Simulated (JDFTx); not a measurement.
CsH under changes of volume

One of the cells (32.401 Å³/atom); the others are scaled copies at fixed shape and fractional positions:

```xyz
2
Lattice="0.0000 3.1880 3.1880 3.1880 0.0000 3.1880 3.1880 3.1880 0.0000" Properties=species:S:1:pos:R:3 pbc="T T T"
Cs    0.0000    0.0000    0.0000
H     3.1880    3.1880    3.1880
```

| Item | Value |
| --- | --- |
| Program | JDFTx 1.7.0 (patched build) |
| Functional | PBE |
| Potentials or basis | PseudoDojo-SR-PBE-0.5-standard |
| Cutoff | 980 eV |
| Density cutoff | 7837 eV |
| k mesh | 7 × 7 × 7 |
| Occupations | fermi-dirac, width 0.05 eV |
| Spin | no spin polarisation |

```csv
volume (Å³/atom),energy over the lowest point (meV/atom),pressure (GPa),gap on the mesh (eV)
30.457,?,?,?
31.105,4.34,0.7,2.54
31.753,2.03,0.5,2.56
32.401,0.61,0.2,2.58
33.049,0.00,0.1,2.59
33.697,0.13,-0.1,2.61
34.345,0.92,-0.3,2.62
```

**Question.** What does the run at 30.457 Å³/atom give?

**Answer.** Energy over the lowest point 7.62 meV/atom; pressure 0.9 GPa; gap on the mesh 2.52 eV.

Worked out: A Birch-Murnaghan fit of order 3 (a polynomial in V^(-2/3)) to the other rows has its minimum at 33.25 Å³/atom with B0 = V·E''(V) = 9.0 GPa and B' = 4.0. It gives 7.64 meV/atom at 30.457 Å³/atom, against the run's 7.62, and -dE/dV = 0.9 GPa, against 0.9. A straight line through the other rows of the gap, of slope 0.808 eV per unit of ln V (its deformation potential), extrapolates to 2.53 eV, against the run's 2.52.

Energies are extrapolated to zero smearing.

Caveats: spin-orbit coupling is left out, which moves the levels of the heavy elements; an odd mesh through Γ misses points on the zone boundary, where band edges often lie.

Timing: 7 timed runs behind this (PBE equation of state; inputs of 2 atoms) took 1.7 to 1.9 min of wall time each (median 1.8 min), on one thread of Arm Neoverse V1. Launch command: `jdftx -c 1 -i CsH.in -o CsH.out`. The hosts were shared with other jobs.
